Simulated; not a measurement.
Sensitivity of the gradients in Li2BiPCO7 to the input

This input was run with an electronic-structure code:

```yaml
crystal:
  lattice:
    - [5.075549, 0.0, 0.0]
    - [0.0, 6.893398, 0.0]
    - [-0.053507, 0.0, 9.17128]
  atoms:
    - { symbol: Li, position: [0.216614, 0.951077, 0.783308] }
    - { symbol: Li, position: [0.216614, 0.548923, 0.783308] }
    - { symbol: Li, position: [0.783386, 0.451077, 0.216692] }
    - { symbol: Li, position: [0.783386, 0.048923, 0.216692] }
    - { symbol: Bi, position: [0.76281, 0.25, 0.633707] }
    - { symbol: Bi, position: [0.23719, 0.75, 0.366293] }
    - { symbol: P, position: [0.737028, 0.75, 0.604589] }
    - { symbol: P, position: [0.262972, 0.25, 0.395411] }
    - { symbol: C, position: [0.74116, 0.25, 0.931956] }
    - { symbol: C, position: [0.25884, 0.75, 0.068044] }
    - { symbol: O, position: [0.264443, 0.75, 0.930635] }
    - { symbol: O, position: [0.965285, 0.25, 0.85907] }
    - { symbol: O, position: [0.525242, 0.25, 0.851082] }
    - { symbol: O, position: [0.882122, 0.929359, 0.670369] }
    - { symbol: O, position: [0.882122, 0.570641, 0.670369] }
    - { symbol: O, position: [0.23224, 0.25, 0.566086] }
    - { symbol: O, position: [0.440917, 0.75, 0.639759] }
    - { symbol: O, position: [0.559083, 0.25, 0.360241] }
    - { symbol: O, position: [0.76776, 0.75, 0.433914] }
    - { symbol: O, position: [0.117878, 0.429359, 0.329631] }
    - { symbol: O, position: [0.117878, 0.070641, 0.329631] }
    - { symbol: O, position: [0.474758, 0.75, 0.148918] }
    - { symbol: O, position: [0.034715, 0.75, 0.14093] }
    - { symbol: O, position: [0.735557, 0.25, 0.069365] }
kpoints:
  mp_grid: { grid: [5, 4, 3] }
scf:
  occupations: { method: fermi_dirac, width: 0.02 }
  convergence: { dr2_threshold: 1.0e-05 }
hamiltonian:
  xc: pbe
  pseudopotentials: { kind: paw }
output:
  forces: true
  stress: true
  populations: true
  efg:
    quadrupole_moments_barn: { Li: -0.0401, Bi: -0.516, O: -0.02558 }
    contact_densities: true
```

```sh
dft run input.yaml --threads 1 --pin off --max-ram 2560MiB --backend cpu --events-out ev --progress --plain --runs-dir out
```

It converged. Of its output the block on the nuclei alone is shown, without the SCF iterations, energies, forces and stress (one atom of each set):

```
--- PAW observables at the nuclei: V_zz in 10²¹ V/m², potentials from the cell's mean, atoms counted from 1 ---
  atom   1  Li V_zz =    -0.126410   η = 0.3622   by run symmetry: allowed   C_q = +0.1226 MHz
            electrostatic potential = -167.556452 V   contact ρ = 94.331807 e/Å³
  atom   5  Bi V_zz =   -21.928304   η = 0.1234   by run symmetry: allowed   C_q = +273.5956 MHz
            electrostatic potential = -17822.768295 V   contact ρ = 17906883.721517 e/Å³
  atom   7  P  V_zz =    -1.409522   η = 0.2253   by run symmetry: allowed
            electrostatic potential = -1488.416805 V   contact ρ = 16008.159725 e/Å³
  atom   9  C  V_zz =    +2.643464   η = 0.2796   by run symmetry: allowed
            electrostatic potential = -408.548968 V   contact ρ = 867.265201 e/Å³
  atom  11  O  V_zz =   -12.975792   η = 0.8120   by run symmetry: allowed   C_q = +8.0258 MHz
            electrostatic potential = -619.924092 V   contact ρ = 2155.703550 e/Å³
  atom  12  O  V_zz =   +11.076638   η = 0.2730   by run symmetry: allowed   C_q = -6.8511 MHz
            electrostatic potential = -619.630860 V   contact ρ = 2157.996953 e/Å³
  atom  13  O  V_zz =   +10.809421   η = 0.4747   by run symmetry: allowed   C_q = -6.6859 MHz
            electrostatic potential = -619.642377 V   contact ρ = 2158.158896 e/Å³
  atom  14  O  V_zz =    +8.858649   η = 0.5467   by run symmetry: allowed   C_q = -5.4793 MHz
            electrostatic potential = -619.804592 V   contact ρ = 2156.674710 e/Å³
  atom  16  O  V_zz =    +7.549496   η = 0.8278   by run symmetry: allowed   C_q = -4.6695 MHz
            electrostatic potential = -619.801029 V   contact ρ = 2157.693195 e/Å³
  atom  17  O  V_zz =    +8.008669   η = 0.1040   by run symmetry: allowed   C_q = -4.9535 MHz
            electrostatic potential = -620.105135 V   contact ρ = 2157.029264 e/Å³
```

**Question.** Can these gradients be trusted, and how do they compare with a run on standard settings?

**Answer.** They agree with the standard run. Against the standard input the change is `scf.convergence.dr2_threshold`: not typed → 1e-05. A site carries the number of its first atom; V_zz in 10²¹ V/m².

```json
{"site": "Li", "atom": "1", "V_zz standard": "-0.13", "η standard": "0.36", "V_zz here": "-0.13", "η here": "0.36"}
{"site": "Bi", "atom": "5", "V_zz standard": "-21.9", "η standard": "0.12", "V_zz here": "-21.9", "η here": "0.12"}
{"site": "P", "atom": "7", "V_zz standard": "-1.41", "η standard": "0.22", "V_zz here": "-1.41", "η here": "0.23"}
{"site": "C", "atom": "9", "V_zz standard": "2.64", "η standard": "0.28", "V_zz here": "2.64", "η here": "0.28"}
{"site": "O11", "atom": "11", "V_zz standard": "-12.98", "η standard": "0.81", "V_zz here": "-12.98", "η here": "0.81"}
{"site": "O12", "atom": "12", "V_zz standard": "11.08", "η standard": "0.27", "V_zz here": "11.08", "η here": "0.27"}
{"site": "O13", "atom": "13", "V_zz standard": "10.81", "η standard": "0.47", "V_zz here": "10.81", "η here": "0.47"}
{"site": "O14", "atom": "14", "V_zz standard": "8.86", "η standard": "0.55", "V_zz here": "8.86", "η here": "0.55"}
{"site": "O16", "atom": "16", "V_zz standard": "7.55", "η standard": "0.83", "V_zz here": "7.55", "η here": "0.83"}
{"site": "O17", "atom": "17", "V_zz standard": "8.01", "η standard": "0.10", "V_zz here": "8.01", "η here": "0.10"}
```

No V_zz moves by more than 0.01. SCF iterations: 8 and 6. New warnings: force scf threshold loose, stress scf threshold loose. In the changed run the SCF threshold is loose, yet the gradients stay close to the reference.

On the reference run: The largest force is 0.3 eV/Å, so the atoms aren't at the calculated equilibrium and relaxing them would move these values. Spin–orbit coupling is left out, which by the program's warning shifts gradients at and beside heavy atoms such as Bi by some per cent, and by up to a factor of two. With these PAW files V_zz is typically within 2 to 3 % of all-electron values, but misses above 10 % occur on Li.

Of two timed runs behind this (inputs of 24 atoms), the shorter needed 81 s of wall time and the longer 99 s, on one thread of Arm Neoverse V1. The hosts were shared, so the times are rough. The program was a development build.
